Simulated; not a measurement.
The system is NbB2.

```
Nb B
1.0
     3.08600    0.00000    0.00000
    -1.54300    2.67255    0.00000
     0.00000    0.00000    3.30600
Nb B
1 2
Direct
  0.00000 0.00000 0.00000
  0.66667 0.33333 0.50000
  0.33333 0.66667 0.50000
```

Base run:

```yaml
Program: an electronic-structure code
Functional: revPBE
Dispersion: D3(BJ)
Potentials_or_basis: built-in PAW
Cutoff: "420 eV (not typed: the program's choice for these potentials)"
k_mesh: 10 × 10 × 8
Occupations: gaussian, width 0.05 eV
Spin: spin-orbit coupling, no magnetisation
```

Its results: band gap on the k mesh none (metal or under the smearing width); pressure -6.4 GPa.

The run is repeated on the same cell with these changes: dispersion from D3(BJ) to none; occupations from gaussian, width 0.05 eV to gaussian, width 0.025 eV. What comes out?

Band gap on the k mesh none (metal or under the smearing width); pressure 9.4 GPa.

Caveats: the PAW data sets come from PBE, with cores solved anew for the run's functional, which leaves a small shift of forces and pressure; pairwise dispersion overbinds metals, which lowers pressure and volume (some runs).

Of two timed runs behind this (inputs of 3 atoms), the shorter took 2.8 s of wall time and the longer 7.1 s, on 2 threads of Intel Xeon Platinum 8488C (Sapphire Rapids). Among them: revPBE+D3(BJ) single point with spin-orbit coupling, 2.8 s. The hosts were shared, and the program was a development build.
